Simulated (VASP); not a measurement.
# MgTe (P6_3mc) in VASP: notebook

Runs on MgTe. Level: PBE. Tasks: band structure.

Everything below comes from runs of VASP 6.6.1. Logs are shortened: lines on timing, memory, paths and dates and some standing lists are left out, and cuts for length are marked.

### Step 1. Starting point

The structure is hexagonal, space group P6_3mc (No. 186). Conventional cell: a = 4.520 Å, b = 4.520 Å, c = 7.330 Å, α = 90.00°, β = 90.00°, γ = 120.00°. Te (site symmetry 3m) is surrounded by 4 Mg at 2.74 to 2.82 Å. Mg (site symmetry 3m) is surrounded by 4 Te at 2.74 to 2.82 Å.

### Step 2. Band structure, PBE

POSCAR reads:

```
MgTe
1.0
    4.5200000000      0.0000000000      0.0000000000
   -2.2600000000      3.9144348251      0.0000000000
    0.0000000000      0.0000000000      7.3300000000
Te Mg
2 2
Direct
    0.6666666667      0.3333333333      0.8850000000
    0.3333333333      0.6666666667      0.3850000000
    0.6666666667      0.3333333333      0.5000000000
    0.3333333333      0.6666666667      0.0000000000
```

INCAR.step1 reads:

```
PREC = Accurate
ENCUT = 520
EDIFF = 1E-6
ISMEAR = -1
SIGMA = 0.05
LREAL = False
LASPH = True
NELM = 80
ALGO = Fast
ISIF = 2
LWAVE = False
LCHARG = True
GGA = PE
```

KPOINTS.step1 reads:

```
regular mesh
0
Gamma
  7 7 4
```

INCAR.step2 reads:

```
PREC = Accurate
ENCUT = 520
EDIFF = 1E-6
ISMEAR = 0
SIGMA = 0.05
LREAL = False
LASPH = True
NELM = 80
ALGO = Fast
ISIF = 2
LWAVE = False
LCHARG = False
GGA = PE
ICHARG = 11
```

KPOINTS.step2 reads:

```
path GMKGALHA,LM,KH
20
line-mode
reciprocal
 0.0000000000  0.0000000000  0.0000000000  G
 0.5000000000  0.0000000000  0.0000000000  M

 0.5000000000  0.0000000000  0.0000000000  M
 0.3333333333  0.3333333333  0.0000000000  K

 0.3333333333  0.3333333333  0.0000000000  K
 0.0000000000  0.0000000000  0.0000000000  G

 0.0000000000  0.0000000000  0.0000000000  G
 0.0000000000  0.0000000000  0.5000000000  A

 0.0000000000  0.0000000000  0.5000000000  A
 0.5000000000  0.0000000000  0.5000000000  L

 0.5000000000  0.0000000000  0.5000000000  L
 0.3333333333  0.3333333333  0.5000000000  H

 0.3333333333  0.3333333333  0.5000000000  H
 0.0000000000  0.0000000000  0.5000000000  A

 0.5000000000  0.0000000000  0.5000000000  L
 0.5000000000  0.0000000000  0.0000000000  M

 0.3333333333  0.3333333333  0.0000000000  K
 0.3333333333  0.3333333333  0.5000000000  H
```

Potentials or basis: VASP PAW PBE potentials, release 54 (Te, Mg).

On the command line:

```sh
$ cat potpaw_PBE.54/Te/POTCAR potpaw_PBE.54/Mg/POTCAR > POTCAR
$ cp INCAR.step1 INCAR
$ cp KPOINTS.step1 KPOINTS
$ mpirun -np 1 vasp_std > vasp.out
$ cp INCAR.step2 INCAR
$ cp KPOINTS.step2 KPOINTS
$ mpirun -np 1 vasp_std > vasp.out
```

OUTCAR:

```text
PREC = Accurate
   ENCUT = 520
   EDIFF = 1E-6
   ISMEAR = 0
   LREAL = False
   LASPH = True
   NELM = 80
   ISIF = 2
   GGA = PE
   ICHARG = 11

 ion  position               nearest neighbor table
   1  0.667  0.333  0.885-   4 2.74   4 2.74   4 2.74   3 2.82
   2  0.333  0.667  0.385-   3 2.74   3 2.74   3 2.74   4 2.82
   3  0.667  0.333  0.500-   2 2.74   2 2.74   2 2.74   1 2.82
   4  0.333  0.667  0.000-   1 2.74   1 2.74   1 2.74   2 2.82

  LATTYP: Found a hexagonal cell.
 ALAT       =     4.5200000000
 C/A-ratio  =     1.6216814159

  Lattice vectors:

 A1 = (   4.5200000000,   0.0000000000,   0.0000000000)
 A2 = (  -2.2600000000,   3.9144348251,   0.0000000000)
 A3 = (   0.0000000000,   0.0000000000,   7.3300000000)

Analysis of symmetry for initial positions (statically):
=====================================================================
 Subroutine PRICEL returns:
 Original cell was already a primitive cell.

 Routine SETGRP: Setting up the symmetry group for a
 hexagonal supercell.

 Subroutine GETGRP returns: Found 12 space group operations
 (whereof  6 operations were pure point group operations)
 out of a pool of 24 trial point group operations.

The static configuration has the point symmetry C_3v.
 The point group associated with its full space group is C_6v.

Analysis of symmetry for dynamics (positions and initial velocities):
=====================================================================
 Subroutine PRICEL returns:
 Original cell was already a primitive cell.

 Routine SETGRP: Setting up the symmetry group for a
 hexagonal supercell.

 Subroutine GETGRP returns: Found 12 space group operations
 (whereof  6 operations were pure point group operations)
 out of a pool of 24 trial point group operations.

The dynamic configuration has the point symmetry C_3v.
 The point group associated with its full space group is C_6v.

 Subroutine INISYM returns: Found 12 space group operations
 (whereof  6 operations are pure point group operations),
 and found     1 'primitive' translations

----------------------------------------------------------------------------------------

                                     Primitive cell

  volume of cell :     129.6915

  direct lattice vectors                    reciprocal lattice vectors
     4.520000000  0.000000000  0.000000000     0.221238938  0.127732360  0.000000000
    -2.260000000  3.914434825  0.000000000     0.000000000  0.255464721  0.000000000
     0.000000000  0.000000000  7.330000000     0.000000000  0.000000000  0.136425648

  length of vectors
     4.520000000  4.520000000  7.330000000     0.255464721  0.255464721  0.136425648

  position of ions in fractional coordinates (direct lattice)
     0.666666667  0.333333333  0.885000000
     0.333333333  0.666666667  0.385000000
     0.666666667  0.333333333  0.500000000
     0.333333333  0.666666667  0.000000000

  ion indices of the primitive-cell ions
   primitive index   ion index
                 1           1
                 2           2
                 3           3
                 4           4

----------------------------------------------------------------------------------------

 KPOINTS: path GMKGALHA,LM,KH

Interpolating k-points between supplied coordinates.

 Line segments in fractional coordinates (reciprocal lattice):
    0.000000  0.000000  0.000000  ...  0.500000  0.000000  0.000000
    0.500000  0.000000  0.000000  ...  0.333333  0.333333  0.000000
    0.333333  0.333333  0.000000  ...  0.000000  0.000000  0.000000
    0.000000  0.000000  0.000000  ...  0.000000  0.000000  0.500000
    0.000000  0.000000  0.500000  ...  0.500000  0.000000  0.500000
    0.500000  0.000000  0.500000  ...  0.333333  0.333333  0.500000
    0.333333  0.333333  0.500000  ...  0.000000  0.000000  0.500000
    0.500000  0.000000  0.500000  ...  0.500000  0.000000  0.000000
    0.333333  0.333333  0.000000  ...  0.333333  0.333333  0.500000

 Generated    20 points on each line segment, for a total of    180 k-points:

 Following reciprocal coordinates:
            Coordinates               Weight
  0.000000  0.000000  0.000000      0.005556
  0.026316  0.000000  0.000000      0.005556
  0.052632  0.000000  0.000000      0.005556
  0.078947  0.000000  0.000000      0.005556
  0.105263  0.000000  0.000000      0.005556
  0.131579  0.000000  0.000000      0.005556
[... 16 lines left out ...]
  0.482456  0.035088  0.000000      0.005556
  0.473684  0.052632  0.000000      0.005556
 [... further k-points ...]
   k-points           NKPTS =    180   k-points in BZ     NKDIM =    180   number of bands    NBANDS=     12
   number of dos      NEDOS =    301   number of ions     NIONS =      4
   total plane-waves  NPLWV =  72576
   dimension x,y,z NGX =    36 NGY =   36 NGZ =   56
   dimension x,y,z NGXF=    72 NGYF=   72 NGZF=  112
   ions per type =               2   2
   NGX,Y,Z   is equivalent  to a cutoff of  13.24, 13.24, 12.70 a.u.
   NGXF,Y,Z  is equivalent  to a cutoff of  26.48, 26.48, 25.40 a.u.
 SYSTEM =  unknown system
   PREC   = accura    normal or accurate (medium, high low for compatibility)
   ISTART =      0    job   : 0-new  1-cont  2-samecut
   ICHARG =     11    charge: 1-file 2-atom 10-const
   ISPIN  =      1    spin polarized calculation?
   LNONCOLLINEAR =      F non collinear calculations
   LSORBIT =      F    spin-orbit coupling
   LASPH  =      T    aspherical Exc in radial PAW
   ENCUT  =  520.0 eV  38.22 Ry    6.18 a.u.   8.40  8.40 13.63*2*pi/ulx,y,z
   NELM   =     80;   NELMIN=  2; NELMDL=  0     # of ELM steps
   EDIFF  = 0.1E-05   stopping-criterion for ELM
   LREAL  =      F    real-space projection
   EDIFFG = 0.1E-04   stopping-criterion for IOM
   NSW    =      0    number of steps for IOM
   IBRION =     -1    ionic relax: 0-MD 1-quasi-New 2-CG
   NFREE  =      0    steps in history (QN), initial steepest desc. (CG)
   ISIF   =      2    stress and relaxation
   ISYM   =      2    0-nonsym 1-usesym 2-fastsym
   POTIM  = 0.5000    time-step for ionic-motion
   TEBEG  =    0.0;   TEEND  =   0.0 temperature during run
   PSTRESS=    0.0 pullay stress
   NELECT =      16.0000    total number of electrons
   NUPDOWN=      -1.0000    fix difference up-down
   EMIN   =  10.00;   EMAX   =-10.00  energy-range for DOS
   EFERMI =   0.00;   METHOD = LEGACY
   ISMEAR =     0;   SIGMA  =   0.05  broadening in eV -4-tet -1-fermi 0-gaus
   EFERMI_NEDOS =   21; number of points for ismear=-14 and -15
   IALGO  =     68    algorithm
   IMIX   =      4    mixing-type and parameters
     AMIX     =   0.40;   BMIX     =  1.00
     AMIX_MAG =   1.60;   BMIX_MAG =  1.00
  volume/ion in A,a.u.               =      32.42       218.80
  Fermi-wavevector in a.u.,A,eV,Ry     =   0.814975  1.540080  9.036777  0.664184
  Thomas-Fermi vector in A             =   1.924979
   LORBIT       =      0    0 simple, 1 ext, 2 COOP (PROOUT), +10 PAW based schemes
   GGA     = PE    functional components
   LHFCALC =     F    Hartree Fock is set to
   AEXX    =    0.0000 exact exchange contribution
   IVDW    =     0    specifies the selected vdW correction
   LEPSILON=     F    determine dielectric tensor
   LRPA    =     F    only Hartree local field effects (RPA)
 non-spin polarized calculation
 RMM-DIIS sequential band-by-band and
 Gauss-broadening in eV      SIGMA  =   0.05
  energy-cutoff  :      520.00
  volume of cell :      129.69
 maximum number of plane-waves:      3555
 NGX is ok and might be reduce to    36

 number of electron      16.0000000 magnetization

 Free energy of the ion-electron system (eV)
  ---------------------------------------------------
  ext. energy  EPLUGINS =         0.00000000
  ---------------------------------------------------
  free energy    TOTEN  =       -12.13546836 eV

  energy without entropy =      -12.13546836  energy(sigma->0) =      -12.13546836

 E-fermi :   2.5316     XC(G=0):  -7.9856

 val. band max:        2.2914853661   @ k =   0.0000   0.0000   0.0000
 cond. band min:       4.8442317342   @ k =   0.0000   0.0000   0.0000
 fundamental gap:      2.5527463682
 Fermi energy:         2.5316442525

 k-point     1 :       0.0000    0.0000    0.0000
  band No.  band energies     occupation
      1      -8.1624      2.00000
      2      -7.5060      2.00000
      3      -1.1229      2.00000
      4       1.6358      2.00000
      5       1.6358      2.00000
      6       2.1396      2.00000
      7       2.1396      2.00000
      8       2.2915      2.00000
      9       4.8442      0.00000
     10       5.1905      0.00000
     11       7.4838      0.00000
     12       7.4846      0.00000

 k-point     2 :       0.0263    0.0000    0.0000
  band No.  band energies     occupation
      1      -8.1591      2.00000
      2      -7.5041      2.00000
      3      -1.1182      2.00000
      4       1.6050      2.00000
      5       1.6283      2.00000
      6       2.1043      2.00000
      7       2.1370      2.00000
      8       2.2883      2.00000
      9       4.8809      0.00000
     10       5.2231      0.00000
     11       7.4630      0.00000
     12       7.4968      0.00000

 k-point     3 :       0.0526    0.0000    0.0000
  band No.  band energies     occupation
      1      -8.1494      2.00000
      2      -7.4985      2.00000
      3      -1.1043      2.00000
      4       1.5168      2.00000
      5       1.6064      2.00000
      6       2.0046      2.00000
      7       2.1293      2.00000
      8       2.2784      2.00000
      9       4.9836      0.00000
     10       5.3160      0.00000
     11       7.4064      0.00000
     12       7.5348      0.00000
[... 286 lines left out ...]
 k-point    23 :       0.4825    0.0351    0.0000
  band No.  band energies     occupation
      1      -7.5203      2.00000
      2      -7.2916      2.00000
      3      -1.0277      2.00000
      4      -0.5519      2.00000
      5       0.2013      2.00000
      6       0.8383      2.00000
      7       1.2053      2.00000
      8       1.6501      2.00000
      9       5.3629      0.00000
     10       6.1475      0.00000
     11       6.5516      0.00000
     12       7.7876      0.00000

 k-point    24 :       0.4737    0.0526    0.0000
  band No.  band energies     occupation
      1      -7.5170      2.00000
      2      -7.2915      2.00000
      3      -1.0189      2.00000
      4      -0.5472      2.00000
      5       0.2069      2.00000
      6       0.8040      2.00000
      7       1.2003      2.00000
      8       1.6136      2.00000
      9       5.4288      0.00000
     10       6.1870      0.00000
     11       6.5428      0.00000
     12       7.7966      0.00000

 [... further k-points ...]

------------------------ aborting loop because EDIFF is reached ----------------------------------------

  FORCE on cell =-STRESS in cart. coord.  units (eV):
  Direction    XX          YY          ZZ          XY          YZ          ZX
  --------------------------------------------------------------------------------------
  -------------------------------------------------------------------------------------
  Total        4.3610222      4.3610222      1.8789874      0.0000000      0.0000000     -0.0000000
  in kB       53.8750146     53.8750146     23.2125570      0.0000000      0.0000000     -0.0000000
  external PRESSURE =      43.6541954 kB  Pullay stress =       0.0000000 kB

 VOLUME and BASIS-vectors are now :
 -----------------------------------------------------------------------------
  energy-cutoff  :      520.00
  volume of cell :      129.69
      direct lattice vectors                 reciprocal lattice vectors
     4.520000000  0.000000000  0.000000000     0.221238938  0.127732360  0.000000000
    -2.260000000  3.914434825  0.000000000     0.000000000  0.255464721  0.000000000
     0.000000000  0.000000000  7.330000000     0.000000000  0.000000000  0.136425648

 POSITION                                       TOTAL-FORCE (eV/Angst)
 -----------------------------------------------------------------------------------
      2.26000      1.30481      6.48705        -0.000000      0.000000     -0.233281
     -0.00000      2.60962      2.82205         0.000000      0.000000     -0.233281
      2.26000      1.30481      3.66500        -0.000000      0.000000      0.233281
     -0.00000      2.60962      0.00000        -0.000000      0.000000      0.233281
 -----------------------------------------------------------------------------------
    total drift:                               -0.000000     -0.000000     -0.012679

  FREE ENERGIE OF THE ION-ELECTRON SYSTEM (eV)
  ---------------------------------------------------
  free  energy   TOTEN  =       -12.1354683637 eV

  energy  without entropy=      -12.1354683637  energy(sigma->0) =      -12.13546836
```

Wall time 82 s (1 thread of Intel Xeon Platinum 8559C (Emerald Rapids), shared host); peak memory 0.47 GiB.

Results:

```yaml
Band_gap_on_the_k_mesh: 2.55 eV, direct
Band_gap_along_the_path: 2.55 eV, direct
```

Levels at the corners of the path, in eV from the valence-band top:
```tsv
point	band 4	band 5	band 6	band 7	band 8	band 9	band 10	band 11	band 12
Γ	-0.66	-0.66	-0.15	-0.15	0.00	2.55	2.90	5.19	5.19
M	-2.85	-2.09	-1.42	-1.08	-0.61	3.02	3.82	4.27	5.49
M	-2.85	-2.09	-1.42	-1.08	-0.61	3.02	3.82	4.27	5.49
K	-2.78	-2.60	-1.58	-1.52	-1.52	3.46	5.79	5.80	6.07
K	-2.78	-2.60	-1.58	-1.52	-1.52	3.46	5.79	5.80	6.08
Γ	-0.66	-0.66	-0.15	-0.15	0.00	2.55	2.90	5.19	5.19
Γ	-0.66	-0.66	-0.15	-0.15	0.00	2.55	2.90	5.19	5.19
A	-2.10	-0.42	-0.42	-0.42	-0.42	3.44	3.44	5.44	5.44
A	-2.10	-0.42	-0.42	-0.42	-0.42	3.44	3.44	5.44	5.44
L	-3.41	-1.06	-1.06	-0.98	-0.98	3.17	3.17	4.14	4.14
L	-3.41	-1.06	-1.06	-0.98	-0.98	3.17	3.17	4.14	4.14
H	-3.18	-2.17	-2.17	-0.70	-0.70	3.85	3.85	5.11	5.11
H	-3.18	-2.17	-2.17	-0.70	-0.70	3.85	3.85	5.11	5.11
A	-2.10	-0.42	-0.42	-0.42	-0.42	3.44	3.44	5.44	5.44
L	-3.41	-1.06	-1.06	-0.98	-0.98	3.17	3.17	4.14	4.14
M	-2.85	-2.09	-1.42	-1.08	-0.61	3.02	3.82	4.27	5.49
K	-2.78	-2.60	-1.58	-1.52	-1.52	3.46	5.79	5.80	6.08
H	-3.18	-2.17	-2.17	-0.70	-0.70	3.85	3.85	5.11	5.11
```

Caveat: the log is that of the step along the path at fixed density, whose energy, stress, charges and moments have no meaning; spin-orbit coupling is left out, which moves the levels of the heavy elements. A hybrid or GW would open this gap; PBE tends to underestimate it.

### Step 3. Band structure, PBE

INCAR reads:

```
ALGO     = Normal         # electronic algorithm
EDIFF    = 1E-6           # SCF threshold, eV
ENCUT    = 500            # plane-wave cutoff, eV
GGA      = PE             # functional
ISIF     = 2              # what is computed and relaxed
ISMEAR   = -1             # smearing method
LASPH    = T              # aspherical terms in the spheres
LCHARG   = F              # write CHGCAR
LREAL    = F              # projectors in reciprocal space
LWAVE    = F              # write WAVECAR
NELM     = 80             # most SCF steps
PREC     = Accurate       # precision mode
SIGMA    = 0.05           # smearing width, eV
```

KPOINTS reads:

```
k-points
0
Gamma
  7 7 4
```

POSCAR is that of step 2.

KPOINTS_OPT reads:

```
path GMKGALHA,LM,KH
15
line-mode
reciprocal
 0.0000000000  0.0000000000  0.0000000000  G
 0.5000000000  0.0000000000  0.0000000000  M

 0.5000000000  0.0000000000  0.0000000000  M
 0.3333333333  0.3333333333  0.0000000000  K

 0.3333333333  0.3333333333  0.0000000000  K
 0.0000000000  0.0000000000  0.0000000000  G

 0.0000000000  0.0000000000  0.0000000000  G
 0.0000000000  0.0000000000  0.5000000000  A

 0.0000000000  0.0000000000  0.5000000000  A
 0.5000000000  0.0000000000  0.5000000000  L

 0.5000000000  0.0000000000  0.5000000000  L
 0.3333333333  0.3333333333  0.5000000000  H

 0.3333333333  0.3333333333  0.5000000000  H
 0.0000000000  0.0000000000  0.5000000000  A

 0.5000000000  0.0000000000  0.5000000000  L
 0.5000000000  0.0000000000  0.0000000000  M

 0.3333333333  0.3333333333  0.0000000000  K
 0.3333333333  0.3333333333  0.5000000000  H
```

Potentials or basis: VASP PAW PBE potentials, release 54 (Te, Mg).

On the command line:

```sh
$ cat potpaw_PBE.54/Te/POTCAR potpaw_PBE.54/Mg/POTCAR > POTCAR
$ mpirun -np 1 vasp_std > vasp.out
```

Wall time 57 s (1 thread of Intel Xeon Platinum 8559C (Emerald Rapids), shared host); peak memory 0.28 GiB.

The run converged. Its results:

* Free energy: -12.7400 eV
* Pressure: 2.4 GPa
* Largest force: 0.235 eV/Å
* Band gap on the k mesh: 2.55 eV, direct
* Band gap along the path: 2.55 eV, direct

Forces in eV/Å, atoms in the order of the input:
```
Te   0.000  0.000 -0.235
Te   0.000  0.000 -0.235
Mg   0.000  0.000  0.235
Mg   0.000  0.000  0.235
```

Stress tensor (GPa, compression positive):
```
2.86 0.00 0.00
0.00 2.86 0.00
0.00 0.00 1.48
```

Levels at the corners of the path, in eV from the valence-band top:
```
point  band 6  band 7  band 8  band 9  band 10  band 11
    Γ   -0.15   -0.15    0.00    2.55     2.90     5.19
    M   -1.42   -1.08   -0.61    3.02     3.82     4.27
    M   -1.42   -1.08   -0.61    3.02     3.82     4.27
    K   -1.58   -1.52   -1.52    3.46     5.79     5.79
    K   -1.58   -1.52   -1.52    3.46     5.79     5.79
    Γ   -0.15   -0.15    0.00    2.55     2.90     5.19
    Γ   -0.15   -0.15    0.00    2.55     2.90     5.19
    A   -0.42   -0.42   -0.42    3.44     3.44     5.44
    A   -0.42   -0.42   -0.42    3.44     3.44     5.44
    L   -1.06   -0.98   -0.98    3.17     3.17     4.14
    L   -1.06   -0.98   -0.98    3.17     3.17     4.14
    H   -2.17   -0.70   -0.70    3.85     3.85     5.11
    H   -2.17   -0.70   -0.70    3.85     3.85     5.11
    A   -0.42   -0.42   -0.42    3.44     3.44     5.44
    L   -1.06   -0.98   -0.98    3.17     3.17     4.14
    M   -1.42   -1.08   -0.61    3.02     3.82     4.27
    K   -1.58   -1.52   -1.52    3.46     5.79     5.79
    H   -2.17   -0.70   -0.70    3.85     3.85     5.11
```

Caveat: spin-orbit coupling is left out, which moves the levels of the heavy elements. As with any semilocal functional, this PBE gap is likely too small.
